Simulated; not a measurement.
# Li₂H₂SO₅: do the settings matter for the field gradients?

This input was run with an electronic-structure code:

```yaml
crystal:
  lattice:
    - [5.4537, 0.0, 0.0]
    - [0.0, 4.857, 0.0]
    - [-2.4396874813, 0.0, 7.800794354]
  atoms:
    - { symbol: Li, position: [0.3043473887, 0.5037412691, 0.9936122839] }
    - { symbol: Li, position: [0.6956526113, 1.0037412691, 0.0063877161] }
    - { symbol: Li, position: [0.559841152, 0.4939544565, 0.3956322417] }
    - { symbol: Li, position: [0.440158848, 0.9939544565, 0.6043677583] }
    - { symbol: H, position: [0.9723903083, 0.3781720779, 0.316984538] }
    - { symbol: H, position: [0.0276096917, 0.8781720779, 0.683015462] }
    - { symbol: H, position: [0.0092106903, 0.6229874139, 0.4538906568] }
    - { symbol: H, position: [0.9907893097, 0.1229874139, 0.5461093432] }
    - { symbol: S, position: [0.2919458425, 0.0065948291, 0.2082683967] }
    - { symbol: S, position: [0.7080541575, 0.5065948291, 0.7917316033] }
    - { symbol: O, position: [0.017480686, 0.0833061639, 0.1731961865] }
    - { symbol: O, position: [0.982519314, 0.5833061639, 0.8268038135] }
    - { symbol: O, position: [0.441293598, 0.1170133687, 0.3799823254] }
    - { symbol: O, position: [0.558706402, 0.6170133687, 0.6200176746] }
    - { symbol: O, position: [0.396122817, 0.1278666389, 0.0742232495] }
    - { symbol: O, position: [0.603877183, 0.6278666389, 0.9257767505] }
    - { symbol: O, position: [0.3236368616, 0.7005074152, 0.209302844] }
    - { symbol: O, position: [0.6763631384, 0.2005074152, 0.790697156] }
    - { symbol: O, position: [0.9157620607, 0.4510563668, 0.4118663889] }
    - { symbol: O, position: [0.0842379393, 0.9510563668, 0.5881336111] }
kpoints:
  mp_grid: { grid: [4, 4, 3] }
scf:
  occupations: { method: fermi_dirac, width: 0.02 }
hamiltonian:
  xc: pbe
  pseudopotentials: { kind: paw }
output:
  forces: true
  stress: true
  populations: true
  efg:
    quadrupole_moments_barn: { Li: -0.0401, H: 0.00285783, S: -0.0694, O: -0.02558 }
    contact_densities: true
basis:
  xc_grid: 1
```

```sh
dft run input.yaml --threads 1 --pin off --max-ram 3072MiB --backend cpu --events-out ev --progress --plain --runs-dir out
```

It converged. Of its output the block on the nuclei alone is shown, without the SCF iterations, energies, forces and stress (one atom of each set):

```
--- PAW observables at the nuclei: V_zz in 10²¹ V/m², potentials from the cell's mean, atoms counted from 1 ---
  atom   1  Li V_zz =    -0.069477   η = 0.2239   by run symmetry: allowed   C_q = +0.0674 MHz
            electrostatic potential = -166.115236 V   contact ρ = 94.536739 e/Å³
  atom   3  Li V_zz =    -0.062576   η = 0.6175   by run symmetry: allowed   C_q = +0.0607 MHz
            electrostatic potential = -166.268826 V   contact ρ = 94.593735 e/Å³
  atom   5  H  V_zz =    +3.595885   η = 0.0977   by run symmetry: allowed   C_q = +0.2485 MHz
            electrostatic potential = -34.952277 V   contact ρ = 2.895541 e/Å³
  atom   7  H  V_zz =    +3.483971   η = 0.1133   by run symmetry: allowed   C_q = +0.2407 MHz
            electrostatic potential = -34.956269 V   contact ρ = 2.877215 e/Å³
  atom   9  S  V_zz =    -0.622147   η = 0.1775   by run symmetry: allowed   C_q = +1.0440 MHz
            electrostatic potential = -1621.737270 V   contact ρ = 19754.864365 e/Å³
  atom  11  O  V_zz =   +13.609228   η = 0.1149   by run symmetry: allowed   C_q = -8.4176 MHz
            electrostatic potential = -617.309907 V   contact ρ = 2157.545244 e/Å³
  atom  13  O  V_zz =   +13.815916   η = 0.1133   by run symmetry: allowed   C_q = -8.5454 MHz
            electrostatic potential = -617.250994 V   contact ρ = 2157.040230 e/Å³
  atom  15  O  V_zz =   +13.769406   η = 0.0783   by run symmetry: allowed   C_q = -8.5167 MHz
            electrostatic potential = -617.228430 V   contact ρ = 2157.187984 e/Å³
  atom  17  O  V_zz =   +13.786001   η = 0.0802   by run symmetry: allowed   C_q = -8.5269 MHz
            electrostatic potential = -617.175897 V   contact ρ = 2157.201638 e/Å³
  atom  19  O  V_zz =   -13.217702   η = 0.8734   by run symmetry: allowed   C_q = +8.1754 MHz
            electrostatic potential = -616.618037 V   contact ρ = 2154.241442 e/Å³
```

(1) Can these gradients be trusted, and how do they compare with a run on standard settings?

Answers

(1) They agree with the standard run. Against the standard input the change is `basis.xc_grid`: not typed → 1. A site carries the number of its first atom; V_zz in 10²¹ V/m².

```
site  V_zz standard  η standard  V_zz here  η here
 Li1         -0.069        0.22     -0.069    0.22
 Li3         -0.063        0.62     -0.063    0.62
  H5           3.60        0.10       3.60    0.10
  H7           3.48        0.11       3.48    0.11
   S          -0.62        0.18      -0.62    0.18
 O11          13.61        0.11      13.61    0.11
 O13          13.82        0.11      13.82    0.11
 O15          13.77        0.08      13.77    0.08
 O17          13.79        0.08      13.79    0.08
 O19         -13.22        0.87     -13.22    0.87
```

All printed values agree.

On the reference run: With these PAW files V_zz is typically within 2 to 3 % of all-electron values, but misses above 10 % occur on Li. The lattice is static: at room temperature water may turn and average the couplings of its hydrogen. The database positions were far from equilibrium, so the relaxed structure may not be the compound's real one.

Timing: of two timed runs behind this (inputs of 20 atoms), the shorter took 16 s of wall time and the longer 70 s, on one thread of Intel Xeon 6975P-C (Granite Rapids). The hosts were shared with other jobs. The program was a development build.
